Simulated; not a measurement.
# Settings compared: ThGe2Pd2

The command:

```bash
dft run input.yaml --threads 1 --pin off --max-ram 2560MiB --backend cpu --events-out ev --progress --plain --runs-dir out
```

input.yaml:

```yaml
crystal:
  lattice:
    - [0.0, 4.329149, 0.0]
    - [4.329149, 0.0, 0.0]
    - [2.164575, 2.164575, -5.092168]
  atoms:
    - { symbol: Th, position: [0.0, 0.0, 0.0] }
    - { symbol: Pd, position: [0.75, 0.25, 0.5] }
    - { symbol: Pd, position: [0.25, 0.75, 0.5] }
    - { symbol: Ge, position: [0.375, 0.375, 0.25] }
    - { symbol: Ge, position: [0.625, 0.625, 0.75] }
  symmetry: { tolerance: 0.0003 }
kpoints:
  mp_grid: { grid: [5, 5, 5], shift: [0, 0, 0] }
magnetization:
  spin_polarized: false
scf:
  occupations: { method: fermi_dirac }
hamiltonian:
  pseudopotentials: { kind: paw }
  xc: pbe
basis:
  ecutwfc: 420
output:
  forces: true
  stress: true
  eigenvalues: true
```

Origin of the cell: a database entry, scaled a little.

The smearing width isn't typed, so it takes its default of 0.1 eV.

Output of this run (shortened):

```
SCF iter   1: F=—  HF=-35773.353469 eV  Δρ=2.46e-3  dr2=5.99e-3
SCF iter   2: F=—  HF=-35773.354132 eV  Δρ=1.24e-3  dr2=6.25e-4
SCF iter   3: F=—  HF=-35773.354399 eV  Δρ=6.16e-4  dr2=2.52e-4
SCF iter   4: F=—  HF=-35773.354477 eV  Δρ=9.53e-5  dr2=7.27e-6
SCF iter   5: F=—  HF=-35773.354461 eV  Δρ=3.21e-5  dr2=8.72e-7
SCF iter   6: F=—  HF=-35773.354461 eV  Δρ=1.45e-5  dr2=1.73e-7
SCF iter   7: F=-35773.354461 eV  HF=-35773.354461 eV  Δρ=4.25e-6  dr2=3.13e-8
SCF 1 converged in 7 iterations: F = -35773.354461 eV  dr2 = 3.13e-8
SCF converged after 7 iterations
Free energy (F): -35773.354461 eV
Harris-Foulkes:  -35773.354461 eV  (|F-HF|=1.72e-8)
Internal energy: -35773.268527 eV  (E = F + TS)
E sigma→0 (E₀):  -35773.311494 eV
Entropy (-TS):   -0.085934 eV (-17.187 meV/atom)
Fermi energy:    16.150115 eV
--- Per-component energies (eV) ---
  E_band       = -518.664261
  E_kinetic    = 1478.245514
  E_local      = -9763.813689  (includes V_loc(G=0)·N_el)
  E_nonlocal   = 1428.622439
  E_hartree    = 4202.969551
  E_xc         = -880.074933
  E_vxc        = -733.852041  (∫ρ·V_xc dr)
  E_paw        = -23590.096548  (= ΣΔE_a)
  E_vpaw       = -1333.817444  (= ΣTr[D̂ρ^β])
  E_aug_tail   = 0.000975  (compensation charges beyond the density's cutoff)
  E_ewald      = -8649.121836
  E_smearing   = -0.085934  (= −TS)
  Σ components = -35773.354461   (vs F -35773.354461, Δ=0.00e0)
--- Forces (eV/Å), atoms counted from 1 ---
  atom   1  Th    -0.000000    -0.000000     0.000000
  atom   2  Pd    -0.000000    -0.000000     0.000000
  atom   3  Pd     0.000000     0.000000    -0.000000
  atom   4  Ge    -0.000000    -0.000000     0.619160
  atom   5  Ge     0.000000     0.000000    -0.619160
  max |Σ_I F_I| component: 6.94e-18 eV/Å
--- Stress (GPa, compression-positive) ---
        2.168923      -0.000000       0.000000
       -0.000000       2.168923       0.000000
        0.000000       0.000000       0.885594
  P = ⅓ Tr σ = 1.7411 GPa (17.411 kbar)
```

The same input was run again with these changes:

1. `scf.mixing.preconditioner` default → ldos; `scf.algorithm` default → direct_min
2. `accuracy` default → medium; `basis.ecutwfc` 420 → "51.4 Ry"; `scf.mixing.algorithm` default → msr1; `scf.mixing.beta` default → 0.05; `scf.mixing.ndim` default → 4
3. `scf.lower_state_search` default → "off"; `basis.xc_grid` default → 2; `scf.mixing.preconditioner` default → resta
4. `crystal.atoms[0].symbol` Th → Xx; `scf.max_iter` default → 50

```json
{"run": "base", "end": "converged", "SCF iterations": "7", "P (GPa)": "1.74", "max force component (eV/Å)": "0.619", "gap on mesh (eV)": "none", "moment (μB)": "–", "ΔE(σ→0) (meV/atom)": "0"}
{"run": "1", "end": "converged", "SCF iterations": "6", "P (GPa)": "1.74", "max force component (eV/Å)": "0.619", "gap on mesh (eV)": "none", "moment (μB)": "–", "ΔE(σ→0) (meV/atom)": "0.00"}
{"run": "2", "end": "converged", "SCF iterations": "8", "P (GPa)": "1.72", "max force component (eV/Å)": "0.617", "gap on mesh (eV)": "none", "moment (μB)": "–", "ΔE(σ→0) (meV/atom)": "-2.05"}
{"run": "3", "end": "converged", "SCF iterations": "7", "P (GPa)": "1.74", "max force component (eV/Å)": "0.619", "gap on mesh (eV)": "none", "moment (μB)": "–", "ΔE(σ→0) (meV/atom)": "0.00"}
{"run": "4", "end": "input refused", "SCF iterations": "0", "P (GPa)": "–", "max force component (eV/Å)": "–", "gap on mesh (eV)": "–", "moment (μB)": "–", "ΔE(σ→0) (meV/atom)": "–"}
```

Energies are compared only where functional, datasets, charge and starting cell are the same.

Caveats of the base run: no spin-orbit coupling, though heavy elements are present; the k mesh is coarse if the cell is a metal.

The base run took 3.7 s on 1 thread of Arm Neoverse V2, on a shared host, peak memory 0.4 GiB, from the program's own first density.
